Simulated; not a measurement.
Computed with DFT PBE, scalar-relativistic, plane waves, PAW. Settings: cutoff 420 eV, Γ-centred meshes spaced at most about 0.3 Å⁻¹, and about 0.25 Å⁻¹ or finer for metals (2π included), Gaussian smearing. No spin polarisation.

Each guess is relaxed in cell and atoms at zero pressure, on a coarse mesh first where it starts far from rest and then on a converged one. The steps can't lower the symmetry of the start, but it can rise. Energies are static (0 K, no zero-point motion).

Two unrelaxed guesses for CsI₄:

A.

```
CELL_PARAMETERS angstrom
-4.19116 4.19116 4.19116
4.19116 -4.19116 4.19116
4.19116 4.19116 -4.19116
ATOMIC_POSITIONS crystal
Cs 0.00000 0.00000 0.00000
I 0.34960 0.34960 0.34960
I 0.65040 0.00000 0.00000
I 0.00000 0.00000 0.65040
I 0.00000 0.65040 0.00000
```

B.

```
CELL_PARAMETERS angstrom
-2.85564 2.85564 7.56679
2.85564 -2.85564 7.56679
2.85564 2.85564 -7.56679
ATOMIC_POSITIONS crystal
Cs 0.00000 0.00000 0.00000
I 0.38100 0.38100 0.00000
I 0.61900 0.61900 0.00000
I 0.75000 0.25000 0.50000
I 0.25000 0.75000 0.50000
```

Task: Do they relax into the same structure? If not, which is lower?

Result: No. B ends lower, by 0.33 eV/atom. A: I-43m at 58.9 Å³/atom → Im-3m at 59.8 Å³/atom; B: I4/mmm at 49.4 Å³/atom → I4/mmm at 48.0 Å³/atom. Counting I atoms around Cs (those within 1.25 times the shortest such distance or 1.15 times the sum of covalent radii, 1.27 where that leaves under three), the end of A and the end of B both have Cs 8. End of A. Conventional cell: a = 8.425 Å. Around Cs lie 8 I at 3.65 Å; I has 2 Cs at 3.65 Å and 6 I at 4.21 Å. End of B. Conventional cell: a = 4.896 Å, c = 20.032 Å. Cs has 8 I at 3.81 Å; I on a site of symmetry 4mm is surrounded by 1 I at 3.19 Å and 4 Cs at 3.81 Å; around I on a site of symmetry -4m2 lie 4 I at 3.46 Å.

Ends held by symmetry can be saddle points. Neither end is the lowest form computed: that has space group P2_1/c (No. 14), is reached from a Materials Project cell and lies 253 meV/atom below the better end. Weakly bound directions are ill-defined at this level, which has no dispersion term (I4/mmm), and this can change margins and order among such cells. These runs have no spin–orbit coupling, which can matter for I. In I4/mmm, Im-3m an odd number of electrons in the primitive cell allows no gap without spin; a larger cell or a magnetic state could open one. A magnetic state wasn't ruled out in cells without spin, among them I4/mmm, Im-3m. Some structure types and database cells were kept out of the candidates from the start, so a known form may be missing.
